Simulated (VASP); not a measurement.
# MgO2 (Pa-3) in VASP: a series of runs

One crystal, MgO2, is run at these levels: PBE; tasks: relaxation of cell and atoms, single point.

All numbers are computed with VASP 6.6.1; they aren't measurements. Logs are shortened: lines on timing, memory, paths and dates and some standing lists are left out, and cuts for length are marked.

## Step 1: The crystal as given

It takes space group Pa-3 (No. 205, cubic). The conventional cell has a = 4.829 Å, b = 4.829 Å, c = 4.829 Å, α = 90.00°, β = 90.00°, γ = 90.00°. Mg (site symmetry -3) is surrounded by 6 O at 2.07 Å. O (site symmetry 3) has 1 O at 1.50 Å as nearest neighbours.

The cell is a database's computed one.

## Step 2: Relaxation of cell and atoms, PBE

Contents of INCAR:

```
  PREC = Accurate
  ENCUT = 600
  EDIFF = 1E-7
  ISMEAR = 0
  SIGMA = 0.02
  LREAL = False
  LASPH = True
  NELM = 100
  ALGO = Fast
  ISIF = 3
  LWAVE = False
  LCHARG = False
  GGA = PE
  IBRION = 2
  NSW = 100
  EDIFFG = -0.005
```

Contents of KPOINTS:

```
Automatic mesh
0
Gamma
  6 6 6
```

Contents of POSCAR:

```
MgO2
1.0
    4.8286124700      0.0000000000      0.0000000000
    0.0000000000      4.8286124700      0.0000000000
    0.0000000000      0.0000000000      4.8286124700
Mg O
4 8
Direct
    0.0000000000      0.5000000000      0.5000000000
    0.5000000000      0.5000000000      0.0000000000
    0.5000000000      0.0000000000      0.5000000000
    0.0000000000      0.0000000000      0.0000000000
    0.4105755600      0.0894244400      0.9105755600
    0.0894244400      0.9105755600      0.4105755600
    0.9105755600      0.4105755600      0.0894244400
    0.5894244400      0.5894244400      0.5894244400
    0.4105755600      0.4105755600      0.4105755600
    0.0894244400      0.5894244400      0.9105755600
    0.9105755600      0.0894244400      0.5894244400
    0.5894244400      0.9105755600      0.0894244400
```

Potentials or basis: VASP PAW PBE potentials, release 64 (Mg, O).

On the command line:

```bash
$ cat potpaw_PBE.64/Mg/POTCAR potpaw_PBE.64/O/POTCAR > POTCAR
$ mpirun -np 1 vasp_std > vasp.out
```

OUTCAR:

```text
PREC = Accurate
   ENCUT = 600
   EDIFF = 1E-7
   ISMEAR = 0
   LREAL = False
   LASPH = True
   NELM = 100
   ISIF = 3
   GGA = PE
   IBRION = 2
   NSW = 100
   EDIFFG = -0.005

 ion  position               nearest neighbor table
   1  0.000  0.500  0.500-   6 2.07   7 2.07   8 2.07   9 2.07  10 2.07  11 2.07   2 3.41   3 3.41
                             4 3.41   2 3.41   4 3.41   3 3.41   4 3.41   4 3.41   2 3.41   3 3.41
   2  0.500  0.500  0.000-   5 2.07   7 2.07   8 2.07   9 2.07  10 2.07  12 2.07   1 3.41   3 3.41
                             4 3.41   1 3.41   3 3.41   3 3.41   4 3.41   3 3.41   1 3.41   4 3.41
   3  0.500  0.000  0.500-   5 2.07   6 2.07   8 2.07   9 2.07  11 2.07  12 2.07   1 3.41   2 3.41
                             4 3.41   2 3.41   4 3.41   1 3.41   2 3.41   2 3.41   1 3.41   4 3.41
   4  0.000  0.000  0.000-   5 2.07   6 2.07   7 2.07  10 2.07  11 2.07  12 2.07   1 3.41   2 3.41
                             3 3.41   1 3.41   3 3.41   1 3.41   2 3.41   1 3.41   2 3.41   3 3.41
   5  0.411  0.089  0.911-  12 1.50   3 2.07   4 2.07   2 2.07
   6  0.089  0.911  0.411-  11 1.50   3 2.07   4 2.07   1 2.07
   7  0.911  0.411  0.089-  10 1.50   2 2.07   4 2.07   1 2.07
   8  0.589  0.589  0.589-   9 1.50   2 2.07   3 2.07   1 2.07
   9  0.411  0.411  0.411-   8 1.50   2 2.07   3 2.07   1 2.07
  10  0.089  0.589  0.911-   7 1.50   2 2.07   4 2.07   1 2.07
  11  0.911  0.089  0.589-   6 1.50   3 2.07   4 2.07   1 2.07
  12  0.589  0.911  0.089-   5 1.50   3 2.07   4 2.07   2 2.07

  LATTYP: Found a simple cubic cell.
 ALAT       =     4.8286124700

  Lattice vectors:

 A1 = (   4.8286124700,   0.0000000000,   0.0000000000)
 A2 = (   0.0000000000,   4.8286124700,   0.0000000000)
 A3 = (   0.0000000000,   0.0000000000,   4.8286124700)

Analysis of symmetry for initial positions (statically):
=====================================================================
 Subroutine PRICEL returns:
 Original cell was already a primitive cell.

 Routine SETGRP: Setting up the symmetry group for a
 simple cubic supercell.

 Subroutine GETGRP returns: Found 24 space group operations
 (whereof  6 operations were pure point group operations)
 out of a pool of 48 trial point group operations.

The static configuration has the point symmetry S_6 .
 The point group associated with its full space group is T_h .

Analysis of symmetry for dynamics (positions and initial velocities):
=====================================================================
 Subroutine PRICEL returns:
 Original cell was already a primitive cell.

 Routine SETGRP: Setting up the symmetry group for a
 simple cubic supercell.

 Subroutine GETGRP returns: Found 24 space group operations
 (whereof  6 operations were pure point group operations)
 out of a pool of 48 trial point group operations.

The dynamic configuration has the point symmetry S_6 .
 The point group associated with its full space group is T_h .

 Subroutine INISYM returns: Found 24 space group operations
 (whereof  6 operations are pure point group operations),
 and found     1 'primitive' translations

----------------------------------------------------------------------------------------

                                     Primitive cell

  volume of cell :     112.5815

  direct lattice vectors                    reciprocal lattice vectors
     4.828612470  0.000000000  0.000000000     0.207098831  0.000000000  0.000000000
     0.000000000  4.828612470  0.000000000     0.000000000  0.207098831  0.000000000
     0.000000000  0.000000000  4.828612470     0.000000000  0.000000000  0.207098831

  length of vectors
     4.828612470  4.828612470  4.828612470     0.207098831  0.207098831  0.207098831

  position of ions in fractional coordinates (direct lattice)
     0.000000000  0.500000000  0.500000000
     0.500000000  0.500000000  0.000000000
     0.500000000  0.000000000  0.500000000
     0.000000000  0.000000000  0.000000000
     0.410575560  0.089424440  0.910575560
     0.089424440  0.910575560  0.410575560
     0.910575560  0.410575560  0.089424440
     0.589424440  0.589424440  0.589424440
     0.410575560  0.410575560  0.410575560
     0.089424440  0.589424440  0.910575560
     0.910575560  0.089424440  0.589424440
     0.589424440  0.910575560  0.089424440

  ion indices of the primitive-cell ions
   primitive index   ion index
                 1           1
                 2           2
                 3           3
                 4           4
                 5           5
                 6           6
                 7           7
                 8           8
                 9           9
                10          10
                11          11
                12          12

----------------------------------------------------------------------------------------

 KPOINTS: Automatic mesh

Automatic generation of k-mesh.
 Grid dimensions read from file:
 generate k-points for:    6    6    6

 Generating k-lattice:

  Cartesian coordinates                     Fractional coordinates (reciprocal lattice)
     0.034516472  0.000000000  0.000000000     0.166666667  0.000000000  0.000000000
     0.000000000  0.034516472  0.000000000     0.000000000  0.166666667  0.000000000
     0.000000000  0.000000000  0.034516472     0.000000000  0.000000000  0.166666667

  Length of vectors
     0.034516472  0.034516472  0.034516472

  Shift w.r.t. Gamma in fractional coordinates (k-lattice)
     0.000000000  0.000000000  0.000000000

 Subroutine IBZKPT returns following result:
 ===========================================

 Found     24 irreducible k-points:

 Following reciprocal coordinates:
            Coordinates               Weight
  0.000000  0.000000  0.000000      1.000000
  0.166667  0.000000  0.000000      6.000000
  0.333333  0.000000  0.000000      6.000000
  0.500000  0.000000  0.000000      3.000000
  0.166667  0.166667  0.000000     12.000000
  0.333333  0.166667  0.000000     12.000000
[... 16 lines left out ...]
  0.500000  0.500000  0.333333      6.000000
  0.500000  0.500000  0.500000      1.000000
   k-points           NKPTS =     24   k-points in BZ     NKDIM =     24   number of bands    NBANDS=     35
   number of dos      NEDOS =    301   number of ions     NIONS =     12
   total plane-waves  NPLWV =  64000
   dimension x,y,z NGX =    40 NGY =   40 NGZ =   40
   dimension x,y,z NGXF=    80 NGYF=   80 NGZF=   80
   ions per type =               4   8
   NGX,Y,Z   is equivalent  to a cutoff of  13.77, 13.77, 13.77 a.u.
   NGXF,Y,Z  is equivalent  to a cutoff of  27.54, 27.54, 27.54 a.u.
 SYSTEM =  unknown system
   PREC   = accura    normal or accurate (medium, high low for compatibility)
   ISTART =      0    job   : 0-new  1-cont  2-samecut
   ICHARG =      2    charge: 1-file 2-atom 10-const
   ISPIN  =      1    spin polarized calculation?
   LNONCOLLINEAR =      F non collinear calculations
   LSORBIT =      F    spin-orbit coupling
   LASPH  =      T    aspherical Exc in radial PAW
   ENCUT  =  600.0 eV  44.10 Ry    6.64 a.u.   9.64  9.64  9.64*2*pi/ulx,y,z
   NELM   =    100;   NELMIN=  2; NELMDL= -5     # of ELM steps
   EDIFF  = 0.1E-06   stopping-criterion for ELM
   LREAL  =      F    real-space projection
   EDIFFG = -.5E-02   stopping-criterion for IOM
   NSW    =    100    number of steps for IOM
   IBRION =      2    ionic relax: 0-MD 1-quasi-New 2-CG
   NFREE  =      1    steps in history (QN), initial steepest desc. (CG)
   ISIF   =      3    stress and relaxation
   ISYM   =      2    0-nonsym 1-usesym 2-fastsym
   POTIM  = 0.5000    time-step for ionic-motion
   TEBEG  =    0.0;   TEEND  =   0.0 temperature during run
   PSTRESS=    0.0 pullay stress
   NELECT =      56.0000    total number of electrons
   NUPDOWN=      -1.0000    fix difference up-down
   EMIN   =  10.00;   EMAX   =-10.00  energy-range for DOS
   EFERMI =   0.00;   METHOD = LEGACY
   ISMEAR =     0;   SIGMA  =   0.02  broadening in eV -4-tet -1-fermi 0-gaus
   EFERMI_NEDOS =   21; number of points for ismear=-14 and -15
   IALGO  =     68    algorithm
   IMIX   =      4    mixing-type and parameters
     AMIX     =   0.40;   BMIX     =  1.00
     AMIX_MAG =   1.60;   BMIX_MAG =  1.00
  volume/ion in A,a.u.               =       9.38        63.31
  Fermi-wavevector in a.u.,A,eV,Ry     =   1.297125  2.451211 22.892254  1.682533
  Thomas-Fermi vector in A             =   2.428537
   LORBIT       =      0    0 simple, 1 ext, 2 COOP (PROOUT), +10 PAW based schemes
   GGA     = PE    functional components
   LHFCALC =     F    Hartree Fock is set to
   AEXX    =    0.0000 exact exchange contribution
   IVDW    =     0    specifies the selected vdW correction
   LEPSILON=     F    determine dielectric tensor
   LRPA    =     F    only Hartree local field effects (RPA)
 conjugate gradient relaxation of ions
 non-spin polarized calculation
 RMM-DIIS sequential band-by-band and
 Gauss-broadening in eV      SIGMA  =   0.02
  energy-cutoff  :      600.00
  volume of cell :      112.58
 maximum number of plane-waves:      3840
 NGX is ok and might be reduce to    40
   NGX = 19   NGY = 19   NGZ = 19

--------------------------------------- Ionic step        1  -------------------------------------------

 number of electron      55.9999988 magnetization

 Free energy of the ion-electron system (eV)
  ---------------------------------------------------
  ext. energy  EPLUGINS =         0.00000000
  ---------------------------------------------------
  free energy    TOTEN  =       -66.22925133 eV

  energy without entropy =      -66.22925133  energy(sigma->0) =      -66.22925133

------------------------ aborting loop because EDIFF is reached ----------------------------------------

  FORCE on cell =-STRESS in cart. coord.  units (eV):
  Direction    XX          YY          ZZ          XY          YZ          ZX
  --------------------------------------------------------------------------------------
  -------------------------------------------------------------------------------------
  Total        3.5330351      3.5330351      3.5330351      0.0000000      0.0000000     -0.0000000
  in kB       50.2795616     50.2795616     50.2795616      0.0000000      0.0000000     -0.0000000
  external PRESSURE =      50.2795616 kB  Pullay stress =       0.0000000 kB
[... 169 lines left out ...]
  energy  without entropy=      -66.2872583811  energy(sigma->0) =      -66.28725838

--------------------------------------- Ionic step        5  -------------------------------------------

 number of electron      55.9999954 magnetization

 Free energy of the ion-electron system (eV)
  ---------------------------------------------------
  ext. energy  EPLUGINS =         0.00000000
  ---------------------------------------------------
  free energy    TOTEN  =       -66.29031080 eV

  energy without entropy =      -66.29031080  energy(sigma->0) =      -66.29031080

 E-fermi :   2.7915     XC(G=0): -10.6100

 val. band max:        2.6796336068   @ k =   0.0000   0.0000   0.0000
 cond. band min:       6.4896407939   @ k =   0.3333   0.1667   0.1667
 fundamental gap:      3.8100071872
 Fermi energy:         2.7914781875

 k-point     1 :       0.0000    0.0000    0.0000
  band No.  band energies     occupation
      1     -18.2317      2.00000
      2     -17.4828      2.00000
      3     -17.4828      2.00000
      4     -17.4828      2.00000
      5     -12.0322      2.00000
      6     -12.0322      2.00000
[... 940 lines left out ...]
  FREE ENERGIE OF THE ION-ELECTRON SYSTEM (eV)
  ---------------------------------------------------
  free  energy   TOTEN  =       -66.2903107962 eV

  energy  without entropy=      -66.2903107962  energy(sigma->0) =      -66.29031080

 reached required accuracy - stopping structural energy minimisation
```

Wall time 9.5 min (1 thread of Intel Xeon Platinum 8259CL at 2.50GHz (Skylake/Cascade Lake), shared host); peak memory 0.3 GiB.

What came out:

* Free energy: -66.2903 eV
* Relaxed volume: 9.72 Å³/atom
* Relaxed cell: a = 4.886 Å, b = 4.886 Å, c = 4.886 Å, α = 90.00°, β = 90.00°, γ = 90.00°
* Space group after relaxing (to 0.05 Å): Pa-3 (No. 205)
* Energy gained by relaxing: 5.1 meV/atom
* Ionic steps: 5
* Pressure after relaxing: 0.0 GPa
* Band gap on the k mesh: 3.81 eV, indirect (least direct gap 3.92 eV)

Step by step:
```csv
step,energy change (eV),largest force (eV/Å),pressure (GPa),volume (Å³)
1,0.0000,0.0733,5.03,112.58
2,-0.0475,0.3451,-1.40,117.45
3,-0.0548,0.2388,0.22,116.11
4,-0.0580,0.1729,-0.10,117.01
5,-0.0611,0.0009,0.01,116.64
```

Final structure:
```cif
data_structure
_symmetry_space_group_name_H-M 'P 1'
_symmetry_Int_Tables_number 1
_cell_length_a 4.8860
_cell_length_b 4.8860
_cell_length_c 4.8860
_cell_angle_alpha 90.000
_cell_angle_beta 90.000
_cell_angle_gamma 90.000
_cell_volume 116.64
loop_
_atom_site_label
_atom_site_type_symbol
_atom_site_fract_x
_atom_site_fract_y
_atom_site_fract_z
_atom_site_occupancy
Mg1 Mg 0.00000 0.50000 0.50000 1
Mg2 Mg 0.50000 0.50000 0.00000 1
Mg3 Mg 0.50000 0.00000 0.50000 1
Mg4 Mg 0.00000 0.00000 0.00000 1
O1 O 0.41100 0.08900 0.91100 1
O2 O 0.08900 0.91100 0.41100 1
O3 O 0.91100 0.41100 0.08900 1
O4 O 0.58900 0.58900 0.58900 1
O5 O 0.41100 0.41100 0.41100 1
O6 O 0.08900 0.58900 0.91100 1
O7 O 0.91100 0.08900 0.58900 1
O8 O 0.58900 0.91100 0.08900 1
```

Levels at points of the mesh, in eV from the valence-band top:
| k point | band 24 | band 25 | band 26 | band 27 | band 28 | band 29 | band 30 | band 31 | band 32 | band 33 |
| --- | --- | --- | --- | --- | --- | --- | --- | --- | --- | --- |
| (0.00, 0.00, 0.00) | -0.46 | -0.46 | -0.46 | 0.00 | 0.00 | 4.42 | 4.42 | 4.42 | 4.46 | 6.22 |
| (0.50, 0.00, 0.00) | -0.84 | -0.68 | -0.68 | -0.12 | -0.12 | 3.87 | 3.87 | 4.31 | 4.31 | 8.51 |
| (0.50, 0.50, 0.00) | -0.66 | -0.48 | -0.48 | -0.48 | -0.48 | 4.08 | 4.08 | 4.08 | 4.08 | 9.32 |
| (0.50, 0.50, 0.50) | -0.71 | -0.55 | -0.55 | -0.55 | -0.55 | 4.37 | 4.37 | 4.37 | 4.37 | 9.27 |

[end of part 1 of 2]
